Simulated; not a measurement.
PaCl5: field gradients at two levels of theory

Cell: a COD entry, its atoms then relaxed with PBE in this cell.

```cif
data_PaCl5
_symmetry_space_group_name_H-M 'C2/c'
_symmetry_Int_Tables_number 15
_cell_length_a 7.9700
_cell_length_b 11.3500
_cell_length_c 8.3600
_cell_angle_alpha 90.000
_cell_angle_beta 105.400
_cell_angle_gamma 90.000
loop_
_atom_site_label
_atom_site_type_symbol
_atom_site_symmetry_multiplicity
_atom_site_Wyckoff_symbol
_atom_site_fract_x
_atom_site_fract_y
_atom_site_fract_z
Pa Pa 4 e 0.5000 0.5731 0.2500
Cl3 Cl 4 e 0.5000 0.7936 0.2500
Cl5 Cl 8 f 0.3229 0.0664 0.3369
Cl9 Cl 8 f 0.4920 0.6311 0.5637
```

One atom of each set is listed; the run and its k-mesh use a cell of 12 atoms with edges of 6.93, 6.93, 8.36 Å.

First run. Computed with an electronic-structure code: DFT, PBE, plane waves and PAW, scalar-relativistic, 420 eV cutoff, Γ-centred 5×5×4 k-points, Fermi–Dirac smearing 0.02 eV.

```
site  V_zz (10²¹ V/m²)     η
  Pa              23.0  0.56
 Cl3              2.99  0.04
 Cl5              2.97  0.43
 Cl9              6.01  0.59
```

Second run. The same atoms and settings, except that spin–orbit coupling is included (fully relativistic PAW files).

**Question.** What does the second run give?

**Answer.** 

```csv
site,V_zz,η,change of V_zz
Pa,25.2,0.63,+2.16
Cl3,3.22,0.04,+0.23
Cl5,3.10,0.41,+0.13
Cl9,6.15,0.62,+0.14
```

The largest change of V_zz is on Pa, from 23.0 to 25.2. In per cent, |V_zz| changes by +9 on Pa, +2 to +8 on Cl (all sites that start above 0.5).

Timing: of two timed runs behind this (inputs of 12 atoms), the shorter needed 2.4 min of wall time and the longer 15 min, on one thread of Arm Neoverse V2. Launch command: `dft run input.yaml --threads 1 --pin off --max-ram 3072MiB --backend cpu --events-out ev --progress --plain --runs-dir out`. The hosts were shared, so the times are rough. The program was a development build.
